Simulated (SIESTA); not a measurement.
Crystal: TiAu.

```
Au Ti
1.0
     2.98648    0.00000    0.00000
    -1.49324    2.58636    0.00000
     0.00000    0.00000    4.55402
Au Ti
1 1
Direct
  0.33333 0.66667 0.50000
  0.00000 0.00000 0.00000
```

Measurements of this composition are mostly on another form, of space group No. 51.

| Property | Result |
| --- | --- |
| Program | SIESTA 5.4.2 |
| Task | single point |
| Functional | PBEsol |
| Potentials or basis | PseudoDojo 0.4 standard (PBEsol files) |
| Basis | DZP (energy shift 0.003 Ry; two zetas on semicore shells) |
| Grid cutoff | 800 Ry |
| Energy shift | 0.003 Ry |
| k mesh | 10 × 10 × 6 |
| Occupations | fermi-dirac, width 0.05 eV |
| Spin | no spin polarisation |

On this cell: pressure -6.9 GPa; largest force under 0.003 eV/Å; band gap on the k mesh none (metal or under the smearing width).

The same run follows on a disturbed copy (atoms moved at random, drawn with an rms of 0.05 Å):

```xyz
2
Lattice="2.9865 0.0000 0.0000 -1.4932 2.5864 0.0000 0.0000 0.0000 4.5540" Properties=species:S:1:pos:R:3 pbc="T T T"
Au   -0.0238    1.6998    2.2946
Ti    0.0233    0.0347   -0.0276
```

Problem. What does the disturbed cell give?

Solution. The energy (extrapolated to zero smearing) moves by +6.2 meV/atom; pressure -6.7 GPa; largest force 0.313 eV/Å; band gap on the k mesh none (metal or under the smearing width).

Forces on the atoms (eV/Å):
```
Au   0.087  0.131 -0.271
Ti  -0.087 -0.131  0.271
```

Stress tensor (GPa, compression positive):
```
-8.11 -0.72 -0.07
-0.72 -6.31 -0.13
-0.07 -0.13 -5.62
```

Caveats: short orbitals over semicore shells can move pressures by several GPa; the basis of atomic orbitals isn't converged, which shifts pressures, moduli and gaps.

Of two timed runs behind this (PBEsol single point; inputs of 2 atoms), the shorter needed 65 s of wall time and the longer 79 s, on one thread of Intel Xeon 6975P-C (Granite Rapids). Launch command of the longer: `siesta < TiAu.fdf > TiAu.out 2>&1`. The hosts were shared with other jobs, which can slow a run.
